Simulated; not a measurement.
RbBiF4: do the settings matter for the field gradients?

Cell: a computed structure from the Materials Project (it need not be an observed phase).

Space group Fd-3m:1 (No. 227); a = 12.0719 Å.

```csv
site,Wyckoff,site symmetry,x,y,z
Rb,16c,.-3m,0.3750,0.3750,0.1250
Bi,16d,.-3m,0.1250,0.3750,0.8750
F9,48f,2.mm,0.2500,0.2500,0.9626
F16,8a,-43m,0.7500,0.7500,0.2500
F21,8b,-43m,0.2500,0.2500,0.7500
```

One atom of each set is listed; the run and its k-mesh use a cell of 24 atoms with edges of 8.54, 8.54, 8.54 Å.

Reference run. Computed with an electronic-structure code: DFT, PBE, plane waves and PAW, scalar-relativistic, 420 eV cutoff, Γ-centred 4×4×4 k-points, Fermi–Dirac smearing 0.02 eV.

Problem. The input is changed as follows: `basis.ecutwfc`: not typed → 25.7 Ry; `hamiltonian.xc`: pbe → r2scan; `scf.occupations.width`: 0.02 → 0.15. What happens to V_zz (10²¹ V/m²) and η?

Solution. 

```json
{"site": "Rb", "V_zz reference": "-9.51", "η reference": "0.00", "V_zz changed": "-9.75", "η changed": "0.00"}
{"site": "Bi", "V_zz reference": "2.33", "η reference": "0.00", "V_zz changed": "3.12", "η changed": "0.00"}
{"site": "F9", "V_zz reference": "8.29", "η reference": "0.05", "V_zz changed": "7.86", "η changed": "0.01"}
```

The largest change of V_zz is on Bi, from 2.33 to 3.12. In per cent, |V_zz| changes by +3 on Rb, +34 on Bi, -5 on F (all sites that start above 0.5). Sites without a gradient aren't listed. SCF iterations: 8 and 9. New warnings: cutoff below recommended. In the changed run the cutoff of 350 eV lies below the one recommended for these PAW files, so its values aren't converged ones.

On the reference run: Spin–orbit coupling is left out, which by the program's warning shifts gradients at and beside heavy atoms such as Bi by some per cent, and by up to a factor of two.

Cost: of two timed runs behind this (inputs of 24 atoms), the shorter took 52 s of wall time and the longer 71 s, on one thread of Arm Neoverse V1. Launch command: `dft run input.yaml --threads 1 --pin off --max-ram 3072MiB --backend cpu --events-out ev --progress --plain --runs-dir out`. The hosts were shared, and the program was a development build.
